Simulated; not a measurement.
# PdPt: the effect of functional

The system is PdPt.

```xyz
2
Lattice="1.3834 0.7987 4.5604 -1.3834 0.7987 4.5604 0.0000 -1.5974 4.5604" Properties=species:S:1:pos:R:3 pbc="T T T"
Pt    0.0000    0.0000    6.8406
Pd    0.0000    0.0000    0.0000
```

The cell comes from a database or a generator and needn't be the stable form of this composition.

Alike in all runs:

- Program: an electronic-structure code
- Task: band structure
- Potentials or basis: all-electron LAPW, scalar-relativistic
- Cutoff: 272 eV (chosen from the basis error)
- Basis error allowed: 0.001 eV/atom
- k mesh: 11 × 11 × 11
- Occupations: fermi-dirac, width 0.05 eV
- Spin: no spin polarisation

```csv
functional,pressure (GPa)
PBEsol,?
LDA,-11.3
r2SCAN,-0.8
```

Task: What does the run with functional PBEsol give?

Result: Pressure -5.8 GPa.

Time and hardware: 3 timed runs behind this (inputs of 2 atoms) took 76 to 93 s of wall time each, on one thread of Arm Neoverse V2. The hosts were shared with other jobs. The program was a development build.
